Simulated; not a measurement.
Input of a run:

input.yaml

```yaml
crystal:
  lattice:
    - [0.0, 2.8304, 2.8304]
    - [2.8304, 0.0, 2.8304]
    - [2.8304, 2.8304, 0.0]
  atoms:
    - { symbol: As, position: [0.75, 0.75, 0.75] }
    - { symbol: Al, position: [0.0, 0.0, 0.0] }
kpoints:
  mp_grid: { grid: [8, 8, 8] }
scf:
  occupations: { method: fermi_dirac, width: 0.05 }
hamiltonian:
  xc: pbesol
  dispersion: d4
  pseudopotentials: { kind: all_electron, lapw: { basis_error: 0.001 } }
output:
  forces: true
  stress: true
relax:
  f_tol: 0.005
  max_steps: 60
  cell: {}
```

Potentials or basis: all-electron LAPW, scalar-relativistic.

Launch:

```bash
$ dft run input.yaml --threads 1 --pin off --max-ram 3072MiB --backend cpu --events-out ev --progress --plain --runs-dir out
```

Problem. What does it give for the band gap on the k mesh?

Solution. 1.31 eV.

Problem. What does it give for the relaxed cell?

Solution. a = 3.989 Å, b = 3.989 Å, c = 3.989 Å, α = 60.00°, β = 60.00°, γ = 60.00°.

Final structure:
```xyz
2
Lattice="0.0000 2.8208 2.8208 2.8208 0.0000 2.8208 2.8208 2.8208 0.0000" Properties=species:S:1:pos:R:3 pbc="T T T"
As    4.2311    4.2311    4.2311
Al    0.0000    0.0000    0.0000
```

A k mesh can miss the band edges. PBEsol gaps usually lie below the measured ones, often by a third to a half.

Run time: the PBEsol+D4 cell relaxation behind this (2 atoms in its input) took 44 s on one thread of Intel Xeon at 2.5 GHz (Skylake/Cascade Lake), with a peak memory of 0.31 GiB. The host was shared, so the time is rough. The program was a development build.
